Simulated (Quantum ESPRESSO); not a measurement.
# InAs (P6_3mc) in Quantum ESPRESSO: a series of runs, part 2 of 2

Quantum ESPRESSO 7.5.

## Step 10: Band structure, PBEsol

File pw.in:

```
&CONTROL
  calculation = 'scf'
  prefix = 'pwscf'
  outdir = './tmp'
  pseudo_dir = './pseudo'
  tprnfor = .true.
  tstress = .true.
  disk_io = 'low'
/
&SYSTEM
  ibrav = 0
  nat = 4
  ntyp = 2
  ecutwfc = 84
  nbnd = 38
  occupations = 'smearing'
  smearing = 'fd'
  degauss = 0.00367493
/
&ELECTRONS
  conv_thr = 8d-10
  electron_maxstep = 120
  mixing_beta = 0.5
/
ATOMIC_SPECIES
In   114.8180 In.upf
As    74.9216 As.upf
CELL_PARAMETERS angstrom
   4.3113997005    0.0000000000    0.0000000000
  -2.1556998503    3.7337816665    0.0000000000
   0.0000000000    0.0000000000    7.0887855800
ATOMIC_POSITIONS angstrom
In    -0.0000000002    2.4891877778    0.0041691984
In     2.1556998504    1.2445938887    3.5485619884
As    -0.0000000002    2.4891877778    2.6576697869
As     2.1556998504    1.2445938887    6.2020625769
K_POINTS automatic
7 7 4 0 0 0
```

File bands.in:

```
&CONTROL
  calculation = 'bands'
  prefix = 'pwscf'
  outdir = './tmp'
  pseudo_dir = './pseudo'
  disk_io = 'low'
  verbosity = 'high'
/
&SYSTEM
  ibrav = 0
  nat = 4
  ntyp = 2
  ecutwfc = 84
  nbnd = 38
  occupations = 'smearing'
  smearing = 'fd'
  degauss = 0.00367493
/
&ELECTRONS
  conv_thr = 1d-08
  electron_maxstep = 120
  mixing_beta = 0.5
  diago_full_acc = .true.
/
ATOMIC_SPECIES
In   114.8180 In.upf
As    74.9216 As.upf
CELL_PARAMETERS angstrom
   4.3113997005    0.0000000000    0.0000000000
  -2.1556998503    3.7337816665    0.0000000000
   0.0000000000    0.0000000000    7.0887855800
ATOMIC_POSITIONS angstrom
In    -0.0000000002    2.4891877778    0.0041691984
In     2.1556998504    1.2445938887    3.5485619884
As    -0.0000000002    2.4891877778    2.6576697869
As     2.1556998504    1.2445938887    6.2020625769
K_POINTS crystal
60
 0.0000000000  0.0000000000  0.0000000000 1
 0.0625000000  0.0000000000  0.0000000000 1
 0.1250000000  0.0000000000  0.0000000000 1
 0.1875000000  0.0000000000  0.0000000000 1
 0.2500000000  0.0000000000  0.0000000000 1
 0.3125000000  0.0000000000  0.0000000000 1
 0.3750000000  0.0000000000  0.0000000000 1
 0.4375000000  0.0000000000  0.0000000000 1
 0.5000000000  0.0000000000  0.0000000000 1
 0.4583333333  0.0833333333  0.0000000000 1
 0.4166666667  0.1666666667  0.0000000000 1
 0.3750000000  0.2500000000  0.0000000000 1
 0.3333333333  0.3333333333  0.0000000000 1
 0.2962962963  0.2962962963  0.0000000000 1
 0.2592592593  0.2592592593  0.0000000000 1
 0.2222222222  0.2222222222  0.0000000000 1
 0.1851851852  0.1851851852  0.0000000000 1
 0.1481481481  0.1481481481  0.0000000000 1
 0.1111111111  0.1111111111  0.0000000000 1
 0.0740740741  0.0740740741  0.0000000000 1
 0.0370370370  0.0370370370  0.0000000000 1
 0.0000000000  0.0000000000  0.0000000000 1
 0.0000000000  0.0000000000  0.1250000000 1
 0.0000000000  0.0000000000  0.2500000000 1
 0.0000000000  0.0000000000  0.3750000000 1
 0.0000000000  0.0000000000  0.5000000000 1
 0.0625000000  0.0000000000  0.5000000000 1
 0.1250000000  0.0000000000  0.5000000000 1
 0.1875000000  0.0000000000  0.5000000000 1
 0.2500000000  0.0000000000  0.5000000000 1
 0.3125000000  0.0000000000  0.5000000000 1
 0.3750000000  0.0000000000  0.5000000000 1
 0.4375000000  0.0000000000  0.5000000000 1
 0.5000000000  0.0000000000  0.5000000000 1
 0.4666666667  0.0666666667  0.5000000000 1
 0.4333333333  0.1333333333  0.5000000000 1
 0.4000000000  0.2000000000  0.5000000000 1
 0.3666666667  0.2666666667  0.5000000000 1
 0.3333333333  0.3333333333  0.5000000000 1
 0.3030303030  0.3030303030  0.5000000000 1
 0.2727272727  0.2727272727  0.5000000000 1
 0.2424242424  0.2424242424  0.5000000000 1
 0.2121212121  0.2121212121  0.5000000000 1
 0.1818181818  0.1818181818  0.5000000000 1
 0.1515151515  0.1515151515  0.5000000000 1
 0.1212121212  0.1212121212  0.5000000000 1
 0.0909090909  0.0909090909  0.5000000000 1
 0.0606060606  0.0606060606  0.5000000000 1
 0.0303030303  0.0303030303  0.5000000000 1
 0.0000000000  0.0000000000  0.5000000000 1
 0.5000000000  0.0000000000  0.5000000000 1
 0.5000000000  0.0000000000  0.3750000000 1
 0.5000000000  0.0000000000  0.2500000000 1
 0.5000000000  0.0000000000  0.1250000000 1
 0.5000000000  0.0000000000  0.0000000000 1
 0.3333333333  0.3333333333  0.0000000000 1
 0.3333333333  0.3333333333  0.1250000000 1
 0.3333333333  0.3333333333  0.2500000000 1
 0.3333333333  0.3333333333  0.3750000000 1
 0.3333333333  0.3333333333  0.5000000000 1
```

Potentials or basis: PseudoDojo 0.4.1 SR PBEsol standard.

The run is started by

```
> OMP_NUM_THREADS=1 pw.x -in pw.in > pw.out
> OMP_NUM_THREADS=1 pw.x -in bands.in > bands.out
```

pw.out:

```text
This program is part of the open-source Quantum ESPRESSO suite
     for quantum simulation of materials; please cite
[... 9 lines left out ...]
     --------------------
     sticks:   dense  smooth     PW     G-vecs:    dense   smooth      PW
     Sum        1531    1531    433                80137    80137   11825

     Using Slab Decomposition

     bravais-lattice index     =            0
     lattice parameter (alat)  =       8.1474  a.u.
     unit-cell volume          =     770.0797 (a.u.)^3
     number of atoms/cell      =            4
     number of atomic types    =            2
     number of electrons       =        56.00
     number of Kohn-Sham states=           38
     kinetic-energy cutoff     =      84.0000  Ry
     charge density cutoff     =     336.0000  Ry
     scf convergence threshold =      8.0E-10
     mixing beta               =       0.5000
     number of iterations used =            8  plain     mixing
     Exchange-correlation= PBESOL
                           (   1   4  10   8   0   0   0)

[... 344 lines left out ...]
     4.6090   4.6090   6.0944   6.0944   9.6435   9.6435  12.0916  12.0916
    12.7758  12.7758  13.9860  13.9860  16.0558  16.0558

     the Fermi energy is     7.6105 ev

!    total energy              =    -688.97755246 Ry
     estimated scf accuracy    <          1.1E-10 Ry
     smearing contrib. (-TS)   =      -0.00008758 Ry
     internal energy E=F+TS    =    -688.97746488 Ry

     The total energy is F=E-TS. E is the sum of the following terms:
     one-electron contribution =    -361.24099535 Ry
     hartree contribution      =     212.12651391 Ry
     xc contribution           =    -173.35776712 Ry
     ewald contribution        =    -366.50521632 Ry

     convergence has been achieved in   9 iterations

     Forces acting on atoms (cartesian axes, Ry/au):

     atom    1 type  1   force =     0.00000000    0.00000000    0.00013238
     atom    2 type  1   force =    -0.00000000   -0.00000000    0.00013238
     atom    3 type  2   force =     0.00000000   -0.00000000   -0.00013238
     atom    4 type  2   force =    -0.00000000    0.00000000   -0.00013238

     Total force =     0.000265     Total SCF correction =     0.000022

     Computing stress (Cartesian axis) and pressure

          total   stress  (Ry/bohr**3)                   (kbar)     P=       -5.54
  -0.00003545  -0.00000000   0.00000000           -5.22       -0.00        0.00
  -0.00000000  -0.00003545   0.00000000           -0.00       -5.22        0.00
   0.00000000   0.00000000  -0.00004201            0.00        0.00       -6.18

=------------------------------------------------------------------------------=
   JOB DONE.
=------------------------------------------------------------------------------=
```

bands.out:

```text
This program is part of the open-source Quantum ESPRESSO suite
     for quantum simulation of materials; please cite
         "P. Giannozzi et al., J. Phys.:Condens. Matter 21 395502 (2009);
         "P. Giannozzi et al., J. Phys.:Condens. Matter 29 465901 (2017);
[... 942 lines left out ...]
    -6.6756  -6.6756  -6.6735  -6.6735  -2.3671  -2.3671   1.8906   1.8906
     4.4530   4.4530   6.1484   6.1484   9.6144   9.6144  12.0754  12.0754
    13.0045  13.0045  14.5816  14.5816  15.0839  15.0839

=------------------------------------------------------------------------------=
   JOB DONE.
=------------------------------------------------------------------------------=
```

Hardware: 1 thread of Intel Xeon Platinum 8488C (Sapphire Rapids), shared host.

Results:

* Free energy: -9374.0171 eV
* Pressure: -0.6 GPa
* Largest force: 0.003 eV/Å
* Band gap on the k mesh: none (metal or under the smearing width)

Forces on the atoms (eV/Å):
```
In   0.000  0.000  0.003
In   0.000  0.000  0.003
As   0.000  0.000 -0.003
As   0.000  0.000 -0.003
```

Levels at the corners of the path, in eV from the Fermi level:
| point | band 24 | band 25 | band 26 | band 27 | band 28 | band 29 | band 30 | band 31 | band 32 | band 33 |
| --- | --- | --- | --- | --- | --- | --- | --- | --- | --- | --- |
| Γ | -1.04 | -1.04 | -0.46 | -0.12 | -0.02 | -0.02 | 0.57 | 3.68 | 3.68 | 3.97 |
| M | -5.05 | -3.42 | -2.29 | -1.94 | -1.02 | 1.52 | 1.94 | 3.51 | 4.55 | 5.22 |
| K | -5.40 | -3.76 | -2.52 | -2.52 | -2.29 | 2.44 | 3.96 | 3.96 | 5.78 | 5.78 |
| Γ | -1.04 | -1.04 | -0.46 | -0.12 | -0.02 | -0.02 | 0.57 | 3.68 | 3.68 | 3.97 |
| A | -3.78 | -0.58 | -0.58 | -0.58 | -0.58 | 1.11 | 1.11 | 4.32 | 4.32 | 4.32 |
| L | -5.73 | -1.84 | -1.84 | -1.74 | -1.74 | 1.28 | 1.28 | 3.04 | 3.04 | 6.37 |
| H | -5.72 | -3.16 | -3.16 | -1.46 | -1.46 | 2.00 | 2.00 | 4.46 | 4.46 | 5.39 |
| A | -3.78 | -0.58 | -0.58 | -0.58 | -0.58 | 1.11 | 1.11 | 4.32 | 4.32 | 4.32 |
| L | -5.73 | -1.84 | -1.84 | -1.74 | -1.74 | 1.28 | 1.28 | 3.04 | 3.04 | 6.37 |
| M | -5.05 | -3.42 | -2.29 | -1.94 | -1.02 | 1.52 | 1.94 | 3.51 | 4.55 | 5.22 |
| K | -5.40 | -3.76 | -2.52 | -2.52 | -2.29 | 2.44 | 3.96 | 3.96 | 5.78 | 5.78 |
| H | -5.72 | -3.16 | -3.16 | -1.46 | -1.46 | 2.00 | 2.00 | 4.46 | 4.46 | 5.39 |

Caveat: spin-orbit coupling is left out, which moves the levels of the heavy elements; this crystal is a semiconductor, whose small gap the functional closes, so the metal is an error of the method.
